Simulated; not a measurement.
## Band table of TiB

```
Ti B
1.0
     0.00000    2.10100    2.10100
     2.10100    0.00000    2.10100
     2.10100    2.10100    0.00000
Ti B
1 1
Direct
  0.75000 0.75000 0.75000
  0.00000 0.00000 0.00000
```

Atoms are numbered in the order listed.

The cell is a database entry far from equilibrium at this level of theory, probably a faulty or high-pressure entry; it serves as a test geometry alone. It is an old determination, and later ones may differ.

Spin polarisation is left out, and whether a magnetic state lies lower isn't shown here.

Method: DFT, PBE, all-electron LAPW, scalar-relativistic.

Numerical set-up: a Γ-centred 17×17×17 k mesh, Fermi–Dirac smearing of 0.03 eV, basis error target 1 meV/atom, no spin polarisation.

Path points, in fractions of the reciprocal vectors: Γ (0.000, 0.000, 0.000), X (-0.500, -0.500, 0.000), U (-0.375, -0.375, 0.250), K (-0.375, 0.000, 0.375), L (0.000, 0.000, 0.500), W (-0.500, -0.250, 0.250). Levels in eV from the Fermi level; bands 10 to 15, counted from the lowest band of the run. The gap is zero.

```
# k(1/Å) point b10 b11 b12 b13 b14 b15
0.000 Γ -8.95 -1.96 -1.96 -1.96 3.28 3.28
0.187 - -8.81 -2.05 -1.88 -1.88 3.10 3.33
0.374 - -8.38 -2.31 -1.63 -1.63 2.61 3.48
0.561 - -7.73 -2.66 -1.22 -1.22 1.94 3.70
0.748 - -6.94 -3.07 -0.66 -0.66 1.30 3.97
0.935 - -6.13 -3.47 0.04 0.04 0.87 4.26
1.121 - -5.43 -3.84 0.76 0.82 0.82 4.51
1.308 - -4.94 -4.15 0.92 1.54 1.54 4.69
1.495 X -4.71 -4.33 1.04 1.87 1.87 4.76
1.561 - -4.70 -4.33 1.02 1.84 1.88 4.72
1.627 - -4.64 -4.32 0.95 1.77 1.91 4.63
1.694 - -4.56 -4.30 0.86 1.65 1.92 4.51
1.760 - -4.45 -4.28 0.75 1.50 1.91 4.38
1.826 - -4.35 -4.23 0.63 1.32 1.86 4.23
1.892 - -4.31 -4.11 0.47 1.14 1.82 4.08
1.958 - -4.31 -3.94 0.27 0.94 1.82 3.92
2.024 U -4.33 -3.75 0.01 0.74 1.90 3.76
2.138 - -4.34 -3.63 -0.25 0.73 1.92 3.76
2.253 - -4.35 -3.46 -0.61 0.82 1.85 3.90
2.367 - -4.35 -3.31 -0.92 0.92 1.75 4.08
2.482 - -4.35 -3.24 -1.04 0.96 1.70 4.16
2.596 - -4.35 -3.31 -0.92 0.92 1.75 4.08
2.711 - -4.35 -3.46 -0.61 0.82 1.85 3.90
2.825 - -4.34 -3.63 -0.25 0.73 1.92 3.76
2.940 K -4.33 -3.75 0.01 0.74 1.90 3.76
3.138 - -4.53 -3.16 -0.93 0.19 2.64 3.25
3.336 - -5.02 -2.64 -1.70 -0.29 2.79 3.87
3.534 - -5.80 -2.50 -1.78 -0.69 2.46 4.48
3.733 - -6.71 -2.54 -1.52 -1.07 2.36 3.94
3.931 - -7.60 -2.43 -1.48 -1.41 2.52 3.47
4.129 - -8.32 -2.22 -1.70 -1.66 2.83 3.30
4.327 - -8.79 -2.04 -1.89 -1.87 3.15 3.28
4.526 Γ -8.95 -1.96 -1.96 -1.96 3.28 3.28
4.687 - -8.84 -2.01 -1.91 -1.91 3.24 3.24
4.849 - -8.52 -2.13 -1.78 -1.78 3.13 3.13
5.011 - -8.03 -2.30 -1.59 -1.59 3.04 3.04
5.173 - -7.41 -2.47 -1.42 -1.42 3.08 3.08
5.335 - -6.74 -2.58 -1.31 -1.31 3.30 3.30
5.497 - -6.16 -2.60 -1.26 -1.26 3.66 3.66
5.659 - -5.76 -2.54 -1.26 -1.26 4.03 4.03
5.821 L -5.62 -2.50 -1.26 -1.26 4.19 4.19
5.953 - -5.56 -2.52 -1.30 -1.20 4.15 4.21
6.085 - -5.39 -2.58 -1.38 -1.00 3.99 4.25
6.217 - -5.14 -2.69 -1.46 -0.65 3.60 4.29
6.349 - -4.85 -2.86 -1.46 -0.17 3.00 4.31
6.481 - -4.57 -3.05 -1.33 0.43 2.29 4.28
6.614 - -4.35 -3.24 -1.04 0.96 1.70 4.16
6.746 - -4.21 -3.38 -0.60 0.63 1.95 3.95
6.878 W -4.16 -3.43 -0.16 0.12 2.24 3.80
6.971 - -4.17 -3.51 -0.05 0.15 2.23 3.82
7.065 - -4.18 -3.70 0.23 0.24 2.20 3.87
7.158 - -4.21 -3.95 0.36 0.62 2.16 3.96
7.252 - -4.25 -4.19 0.52 1.02 2.10 4.10
7.345 - -4.41 -4.28 0.69 1.38 2.03 4.29
7.439 - -4.58 -4.30 0.86 1.65 1.96 4.51
7.532 - -4.68 -4.32 0.99 1.81 1.90 4.69
7.626 X -4.71 -4.33 1.04 1.87 1.87 4.76
```

Cost: the run behind this (2 atoms in its input) took 31 s (wall time) on one thread (processor not recorded). The program was a development build.
